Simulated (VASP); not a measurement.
LaH2:

```
La H
1.0
     0.00000    2.83350    2.83350
     2.83350    0.00000    2.83350
     2.83350    2.83350    0.00000
La H
1 2
Direct
  0.00000 0.00000 0.00000
  0.75000 0.75000 0.75000
  0.25000 0.25000 0.25000
```

```yaml
Program: VASP 6.6.1
Task: single point
Functional: PBE
Potentials_or_basis: VASP PAW PBE potentials, release 64 (La, H)
Cutoff: 520 eV
k_mesh: 8 × 8 × 8
Occupations: fermi-dirac, width 0.05 eV
Spin: no spin polarisation
```

On this cell: pressure -0.3 GPa; largest force zero by symmetry; band gap on the k mesh none (metal or under the smearing width).

The same run follows on a disturbed copy (atoms moved at random, drawn with an rms of 0.05 Å):

```
La H
1.0
     0.00000    2.83350    2.83350
     2.83350    0.00000    2.83350
     2.83350    2.83350    0.00000
La H
1 2
Direct
  0.99458 0.99726 0.00469
  0.75626 0.75738 0.74272
  0.24519 0.24973 0.25211
```

What changes?

The energy (extrapolated to zero smearing) moves by +1.7 meV/atom; pressure -0.3 GPa; largest force 0.166 eV/Å; band gap on the k mesh none (metal or under the smearing width).

Forces in eV/Å, atoms in the order of the input:
```
La  -0.013 -0.017  0.162
H    0.015  0.002 -0.165
H   -0.002  0.015  0.004
```

Stress tensor (GPa, compression positive):
```
-0.30  0.54  0.04
 0.54 -0.30 -0.05
 0.04 -0.05 -0.34
```

Run times: of two timed runs behind this (PBE single point; inputs of 3 atoms), the shorter took 28 s of wall time and the longer 4.1 min, on one MPI rank of Intel Xeon Platinum 8488C (Sapphire Rapids). Launch command: `mpirun -np 1 vasp_std > vasp.out`. The hosts were shared with other jobs, which can slow a run.
